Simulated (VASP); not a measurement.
The system is HfTe2.

```xyz
3
Lattice="3.9924 0.0000 0.0000 -1.9962 3.4575 0.0000 0.0000 0.0000 7.0324" Properties=species:S:1:pos:R:3 pbc="T T T"
Hf    0.0000    0.0000    0.0000
Te    0.0000    2.3050    1.7391
Te    1.9962    1.1525    5.2933
```

The cell is a database's computed one.

```yaml
Program: VASP 6.6.1
Task: relaxation of cell and atoms
Functional: PBEsol
Dispersion: D3(BJ)
Potentials_or_basis: VASP PAW PBE potentials, release 64 (Hf_pv, Te)
Cutoff: 600 eV
k_mesh: 9 × 9 × 4
Occupations: gaussian, width 0.02 eV
Spin: no spin polarisation
```

At the start: pressure -4.1 GPa; volume 32.36 Å³/atom.

Where does the relaxation end?

Over 26 steps the energy falls by 102.1 meV/atom and the volume is 26.36 Å³/atom (-18.5 %); space group P-3m1 (No. 164, to 0.05 Å).

The path:
```csv
step,energy change (eV),largest force (eV/Å),pressure (GPa),volume (Å³)
1,0.0000,0.0120,-4.12,97.07
2,-0.0355,1.4036,3.98,85.85
3,-0.0911,0.7293,0.05,90.55
4,-0.1358,0.5950,-0.13,88.90
5,-0.2033,0.0827,-0.71,84.00
6,-0.2360,0.2528,0.87,80.73
7,-0.2471,0.3827,2.38,77.96
8,-0.2668,0.2589,2.07,77.59
9,-0.2893,0.1476,1.30,76.43
10,-0.2905,0.0482,1.43,76.68
11,-0.2906,0.0698,1.40,76.63
12,-0.2975,0.1063,0.68,77.52
13,-0.3013,0.1716,-0.56,79.16
14,-0.3015,0.1615,-0.37,78.90
15,-0.3048,0.0778,-0.19,79.03
16,-0.3063,0.0221,0.03,79.18
17,-0.3063,0.0256,0.04,79.19
18,-0.3063,0.0163,-0.01,79.23
19,-0.3063,0.0060,-0.08,79.28
20,-0.3064,0.0104,-0.04,79.22
21,-0.3064,0.0111,-0.03,79.21
22,-0.3064,0.0124,-0.02,79.19
23,-0.3064,0.0151,0.01,79.15
24,-0.3064,0.0135,0.00,79.18
25,-0.3064,0.0080,-0.01,79.15
26,-0.3064,0.0022,-0.01,79.09
```

Final structure:
```
CELL_PARAMETERS angstrom
3.78270 0.00000 0.00000
-1.89135 3.27591 0.00000
0.00000 0.00000 6.38279
ATOMIC_POSITIONS crystal
Hf 0.00000 0.00000 0.00000
Te 0.33333 0.66667 0.28274
Te 0.66667 0.33333 0.71726
```

Caveat: the volume moved by over 15 % at a fixed basis, so the end points are rough; the PAW data sets were made with another functional, which shifts forces and pressure a little.

Cost: the PBEsol+D3(BJ) cell relaxation behind this (3 atoms in its input) took 7.4 min (wall time) on one MPI rank of Intel Xeon 6975P-C (Granite Rapids). Launch command: `mpirun -np 1 vasp_std > vasp.out`. The host was shared with other jobs.
